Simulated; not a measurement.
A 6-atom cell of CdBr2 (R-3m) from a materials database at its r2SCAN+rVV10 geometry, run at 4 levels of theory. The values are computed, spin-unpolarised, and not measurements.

The LDA input:
```yaml
crystal:
  lattice:
    - [1.9899772206, 1.148913884, 12.5481649545]
    - [-1.9899772206, 1.148913884, 12.5481649545]
    - [0.0, -2.297827768, 12.5481649545]
  atoms:
    - { symbol: Cd, position: [0.0, 0.0, 0.0] }
    - { symbol: Cd, position: [0.5, 0.5, 0.5] }
    - { symbol: Br, position: [0.2082894819, 0.2082894819, 0.2082894819] }
    - { symbol: Br, position: [0.7917105181, 0.7917105181, 0.7917105181] }
    - { symbol: Br, position: [0.6250394934, 0.6250394934, 0.6250394934] }
    - { symbol: Br, position: [0.3749605066, 0.3749605066, 0.3749605066] }
kpoints:
  mp_grid: { grid: [8, 8, 8] }
  band_path:
    path:
      - [0.0, 0.0, 0.0]
      - [0.5, 0.5, 0.5]
      - [0.827744473, 0.172255527, 0.5]
      - [0.5, -0.172255527, 0.172255527]
      - [0.5, 0.0, 0.0]
      - [0.3361277635, -0.3361277635, 0.0]
      - [0.6638722365, 0.0, 0.3361277635]
      - [0.5, 0.0, 0.5]
      - [0.083333, 0.171875, 0.171875]
    npoints: 1
hamiltonian:
  xc: lda
scf:
  occupations: { method: fixed }
  n_extra_bands: 5
output:
  forces: true
  stress: true
  eigenvalues: true
```

Main results, then, where recorded, the levels near the gap in eV from the Fermi energy (columns number the bands from 0), one row a point of the path (Γ, T, H₂, H₀, L, S₀, S₂, F, (0.083, 0.172, 0.172)):
```
Crystal: 6 atoms, lattice volume = 172.134 Å³
Symmetry: 12 space group operations
Space group: R-3m (ITA 166)
```
```
Basis set: ecut = 420 eV, 3383 PW (Γ), FFT grids on a1−a3, a2−a3, a3
Bands: 39, of which v1, the nominal top of the filled ones, is band 34 counted from 1 (33 counted from 0)
k-points: 65 of 512
Free energy (F): -27016.074674 eV
Fermi energy:    3.994700 eV
--- Forces (eV/Å), atoms counted from 1 ---
  atom   1  Cd      0.00000      0.00000      0.00000
  atom   2  Cd      0.00000      0.00000      0.00000
  atom   3  Br      0.00000      0.00000    -0.28486
  atom   4  Br      0.00000      0.00000      0.28486
  atom   5  Br      0.00000      0.00000      0.28486
  atom   6  Br      0.00000      0.00000    -0.28486
--- Stress (GPa, compression-positive) ---
       -2.361254       0.000000       0.000000
        0.000000      -2.361254       0.000000
        0.000000       0.000000      -2.227106
  P = ⅓ Tr σ = -2.3165 GPa (-23.165 kbar)
```
```tsv
band_30	band_31	band_32	band_33	band_34	band_35	band_36
-0.137	-0.137	0.000	0.000	2.543	3.898	5.068
-0.061	-0.061	-0.056	-0.056	3.223	3.241	5.128
-0.704	-0.693	-0.353	-0.301	4.174	4.229	6.936
-0.704	-0.693	-0.353	-0.301	4.174	4.229	6.936
-0.364	-0.279	-0.201	-0.198	3.502	3.543	5.876
-0.709	-0.693	-0.338	-0.312	4.176	4.228	6.946
-0.709	-0.693	-0.338	-0.312	4.176	4.228	6.946
-0.614	-0.360	-0.220	-0.061	3.409	3.765	5.580
-0.258	-0.156	-0.118	0.001	2.959	3.943	5.407
```

The LDA gap is indirect, 2.542 eV (k = (0.083, 0.172, 0.172) to Γ), below the direct gap of 2.543 eV at Γ. Least and direct gap differ so little that the kind isn't settled.

Q: Another run on the same cell gave
```
Basis set: ecut = 500 eV, 4407 PW (Γ), FFT grids on a1−a2, a2, −a2+a3
Bands: 39, of which v1, the nominal top of the filled ones, is band 34 counted from 1 (33 counted from 0)
k-points: 65 of 512
Free energy (F): -27714.166224 eV
Fermi energy:    3.881887 eV
--- Forces (eV/Å), atoms counted from 1 ---
  atom   1  Cd      0.00000      0.00000      0.00000
  atom   2  Cd      0.00000      0.00000      0.00000
  atom   3  Br      0.00000      0.00000    -0.01142
  atom   4  Br      0.00000      0.00000      0.01142
  atom   5  Br      0.00000      0.00000      0.01190
  atom   6  Br      0.00000      0.00000    -0.01190
--- Stress (GPa, compression-positive) ---
        0.925841       0.000000       0.000000
        0.000000       0.925841       0.000000
        0.000000       0.000000       0.885754
  P = ⅓ Tr σ = 0.9125 GPa (9.125 kbar)
```
```tsv
band_30	band_31	band_32	band_33	band_34	band_35	band_36
-0.136	-0.136	-0.002	-0.002	3.499	4.717	6.039
-0.059	-0.059	-0.059	-0.059	4.096	4.117	6.065
-0.674	-0.662	-0.336	-0.287	4.939	4.998	7.843
-0.674	-0.662	-0.336	-0.287	4.939	4.998	7.843
-0.348	-0.257	-0.194	-0.192	4.289	4.339	6.768
-0.676	-0.664	-0.321	-0.299	4.940	4.997	7.852
-0.676	-0.664	-0.321	-0.299	4.940	4.997	7.852
-0.580	-0.349	-0.197	-0.059	4.197	4.534	6.498
-0.239	-0.153	-0.106	0.000	3.866	4.764	6.350
```
Which level of theory gave it?

A: It is r2SCAN, on 8×8×8; the blocks that differ from the first input, but for the band path:
```yaml
hamiltonian:
  xc: r2scan
```
With r2SCAN the valence top lies at k = (0.083, 0.172, 0.172) and the conduction bottom at Γ, 3.498 eV higher; the smallest vertical gap, at Γ, is 3.501 eV. Least and direct gap differ so little that the kind isn't settled. At this geometry r2SCAN finds +0.91 GPa, compression counted positive: its own equilibrium volume is larger.

HSE06. Against the first input these blocks differ (the band path and keys that only write files left aside):
```yaml
kpoints:
  mp_grid: { grid: [4, 4, 4] }
hamiltonian:
  xc: hse06
```

```
Basis set: ecut = 420 eV, 3383 PW (Γ), FFT grids on a1−a2, a2, −a2+a3
Bands: 39, of which v1, the nominal top of the filled ones, is band 34 counted from 1 (33 counted from 0)
k-points: 13 of 64
Exchange kernel: α = 0.2500, screened, ω = 0.2079 Å⁻¹, Wigner–Seitz truncation, v(0) = 1035.4929 eV·Å³, q-mesh 4×4×4
hybrid outer 1: dexx = +2.468e-2 eV, tail = 8.80e-5 eV
hybrid outer 2: dexx = +1.043e-6 eV, tail = 6.08e-8 eV, Δε = 4.08e-3 eV, ΔF = 4.35e-3 eV/Å
Free energy (F): -27662.129566 eV
Fermi energy:    3.466882 eV
--- Forces (eV/Å), atoms counted from 1 ---
  atom   1  Cd      0.00000      0.00000      0.00000
  atom   2  Cd      0.00000      0.00000      0.00000
  atom   3  Br      0.00000      0.00000    -0.07584
  atom   4  Br      0.00000      0.00000      0.07584
  atom   5  Br      0.00000      0.00000      0.07740
  atom   6  Br      0.00000      0.00000    -0.07740
--- Stress (GPa, compression-positive) ---
        1.312156       0.000000       0.000000
        0.000000       1.312156       0.000000
        0.000000       0.000000       1.032952
  P = ⅓ Tr σ = 1.2191 GPa (12.191 kbar)
```
```tsv
band_30	band_31	band_32	band_33	band_34	band_35	band_36
-0.143	-0.136	0.000	0.000	4.070	5.384	6.554
-0.060	-0.060	-0.060	-0.060	4.702	4.722	6.584
-0.719	-0.706	-0.359	-0.308	5.680	5.741	8.410
-0.719	-0.706	-0.359	-0.308	5.680	5.741	8.410
-0.380	-0.286	-0.203	-0.201	4.981	5.022	7.325
-0.721	-0.708	-0.343	-0.320	5.681	5.741	8.418
-0.721	-0.708	-0.343	-0.320	5.681	5.741	8.418
-0.627	-0.367	-0.219	-0.060	4.882	5.241	7.025
-0.247	-0.157	-0.104	0.005	4.455	5.437	6.880
```

With HSE06 the valence top lies at k = (0.083, 0.172, 0.172) and the conduction bottom at Γ, 4.06 eV higher; the smallest vertical gap, at Γ, is 4.07 eV. Least and direct gap differ so little that the kind isn't settled. With the atoms held, the mean pressure is +1.2 GPa (compression positive). (The program warns that its thresholds are loose for a hybrid's stress.)

Q: Another run on the same cell gave
```
Basis set: ecut = 420 eV, 3383 PW (Γ), FFT grids on a1−a3, a2−a3, a3
Bands: 39, of which v1, the nominal top of the filled ones, is band 34 counted from 1 (33 counted from 0)
k-points: 13 of 64
hybrid outer 1: dexx = +3.444e-2 eV, tail = 1.06e-4 eV
hybrid outer 2: dexx = +2.140e-6 eV, tail = 8.83e-8 eV, Δε = 3.17e-3 eV, ΔF = 6.39e-3 eV/Å
hybrid outer 3: dexx = +1.333e-9 eV, tail = 1.20e-9 eV, Δε = 2.37e-4 eV, ΔF = 1.09e-4 eV/Å
Free energy (F): -27660.463849 eV
Fermi energy:    3.090894 eV
--- Forces (eV/Å), atoms counted from 1 ---
  atom   1  Cd      0.00000      0.00000      0.00000
  atom   2  Cd      0.00000      0.00000      0.00000
  atom   3  Br      0.00000      0.00000    -0.08185
  atom   4  Br      0.00000      0.00000      0.08185
  atom   5  Br      0.00000      0.00000      0.08310
  atom   6  Br      0.00000      0.00000    -0.08310
--- Stress (GPa, compression-positive) ---
        1.227566       0.000000       0.000000
        0.000000       1.227566       0.000000
        0.000000       0.000000       0.972503
  P = ⅓ Tr σ = 1.1425 GPa (11.425 kbar)
```
```tsv
band_30	band_31	band_32	band_33	band_34	band_35	band_36
-0.146	-0.134	0.000	0.000	4.763	6.110	7.263
-0.061	-0.061	-0.061	-0.061	5.410	5.431	7.294
-0.734	-0.721	-0.367	-0.314	6.423	6.487	9.141
-0.734	-0.721	-0.367	-0.314	6.423	6.487	9.141
-0.389	-0.292	-0.208	-0.205	5.710	5.750	8.045
-0.736	-0.722	-0.351	-0.327	6.425	6.486	9.149
-0.736	-0.722	-0.351	-0.327	6.425	6.486	9.149
-0.640	-0.375	-0.225	-0.062	5.609	5.974	7.739
-0.249	-0.160	-0.101	0.006	5.153	6.162	7.591
```
Which level of theory gave it?

A: It is PBE0, judged by the exchange loop and the size of the gap (a near hybrid could fit too), on 4×4×4; the blocks that differ from the first input, but for the band path:
```yaml
kpoints:
  mp_grid: { grid: [4, 4, 4] }
hamiltonian:
  xc: pbe0
```
The PBE0 gap is indirect, 4.757 eV (k = (0.083, 0.172, 0.172) to Γ), below the direct gap of 4.763 eV at Γ. Least and direct gap differ so little that the kind isn't settled. The mean pressure at these positions is +1.1 GPa, compression counted positive. The stress of a hybrid is loosely converged here.

Small level splittings and stresses of the hybrids carry the error of their coarser meshes.

Totals of different functionals can't be compared.

The runs are scalar-relativistic, without spin-orbit coupling.

Time and hardware: 7 timed runs behind this (inputs of 6 atoms) took 6.6 s to 2.5 min of wall time each (median 19 s), on 4 threads of Arm Neoverse V1. Of these: LDA single point, 6.6 s; PBE band structure, 10 s; r2SCAN single point, 19 s; r2SCAN+rVV10 relaxation, 52 s; PBE0 single point, 2.4 min; HSE06 single point, 2.5 min. Launch command: `dft run input.yaml --threads 4 --pin off --max-ram 5529MiB --backend cpu --events-out ev --progress --plain --runs-dir out`. Each time covers all that its run computed. The hosts were shared, and the program was a development build.
